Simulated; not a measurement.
MoSe2: convergence with smearing width

Input of the first run (smearing width 0.3 eV); the others differ in this setting and in those tied to it:

input.yaml

```yaml
crystal:
  lattice:
    - [3.288, 0.0, 0.0]
    - [-1.644, 2.8474915276, 0.0]
    - [0.0, 0.0, 12.9]
  atoms:
    - { symbol: Mo, position: [0.663691, 0.328461, 0.751436] }
    - { symbol: Mo, position: [0.343468, 0.676583, 0.253117] }
    - { symbol: Se, position: [0.657015, 0.331533, 0.375078] }
    - { symbol: Se, position: [0.340316, 0.660872, 0.875265] }
    - { symbol: Se, position: [0.655809, 0.322424, 0.126277] }
    - { symbol: Se, position: [0.342575, 0.662182, 0.624736] }
hamiltonian:
  xc: pbe
  pseudopotentials: { kind: paw }
kpoints:
  mp_grid: { grid: [7, 7, 2] }
scf:
  occupations: { method: fermi_dirac, width: 0.3 }
output:
  forces: true
  stress: true
  eigenvalues: true
```

Potentials or basis: built-in PAW.

Run with:

```sh
$ dft run input.yaml --threads 2 --pin off --max-ram 5632MiB --backend cpu --events-out ev --progress --plain --runs-dir out
```

The cell isn't the ideal one: atoms moved at random, drawn with an rms of 0.05 Å.

Hardware: 2 threads of Arm Neoverse V1 (shared host).

**Question.** The values tried are 0.3 eV, 0.2 eV, 0.15 eV, 0.1 eV, 0.05 eV, 0.025 eV, 0.01 eV, 0.005 eV, loosest first. From which on does the largest force stay within 0.005 eV/Å of the tightest run that finished?

**Answer.** From 0.15 eV on.

```csv
smearing width,"energy less the tightest run, at zero smearing (meV/atom)",pressure (GPa),largest force (eV/Å),SCF cycles,CPU time (s),peak memory (GiB)
0.3 eV,14.04,8.74,1.867,8,34,0.53
0.2 eV,2.63,8.48,1.877,8,31,0.52
0.15 eV,0.64,8.44,1.884,9,34,0.52
0.1 eV,0.07,8.44,1.887,9,33,0.51
0.05 eV,0.00,8.44,1.888,9,33,0.51
0.025 eV,0.00,8.44,1.888,9,33,0.52
0.01 eV,0.00,8.44,1.888,9,34,0.52
0.005 eV,0.00,8.44,1.888,9,33,0.52
```

Against the tightest run, the energy stays within 1 meV/atom from 0.15 eV on; the pressure stays within 0.1 GPa from 0.2 eV on. The tightest run that finished is the yardstick and may itself not be fully converged.

Caveat, for the tightest run too: odd divisions of the mesh miss points on the zone boundary, where band edges often lie, so the gap on the mesh can be too wide; the cell's inner coordinates are idealised or old, which leaves forces on the atoms.
